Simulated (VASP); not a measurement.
A run of VASP 6.6.1:

Contents of INCAR:

```
PREC = Accurate
ENCUT = 520
EDIFF = 1E-7
ISMEAR = 1
SIGMA = 0.05
LREAL = F
LASPH = T
NELM = 80
ALGO = Normal
ISIF = 2
LWAVE = F
LCHARG = F
GGA = PE
NBANDS = 10
```

Contents of KPOINTS:

```
regular mesh
0
Gamma
  8 8 6
```

POSCAR

```
MgSi
1.0
    2.9083940000      0.0000000000      0.0000000000
    0.0000000000      2.9083940000      0.0000000000
    0.0000000000      0.0000000000      4.1034270000
Mg Si
1 1
Direct
    0.0000000000      0.0000000000      0.0000000000
    0.5000000000      0.5000000000      0.5000000000
```

Potentials or basis: VASP PAW PBE potentials, release 64 (Mg, Si).

Run with:

```bash
$ cat potpaw_PBE.64/Mg/POTCAR potpaw_PBE.64/Si/POTCAR > POTCAR
$ mpirun -np 1 vasp_std > vasp.out
```

Hardware: 1 thread of Intel(R) Xeon(R) Platinum 8488C (Sapphire Rapids) (shared host).

How long does it take, and how much memory?

Run time: 8 s on 1 thread of Intel(R) Xeon(R) Platinum 8488C (Sapphire Rapids), on a shared host, peak memory 0.16 GiB. Counts: scf iterations 12, k points 60.
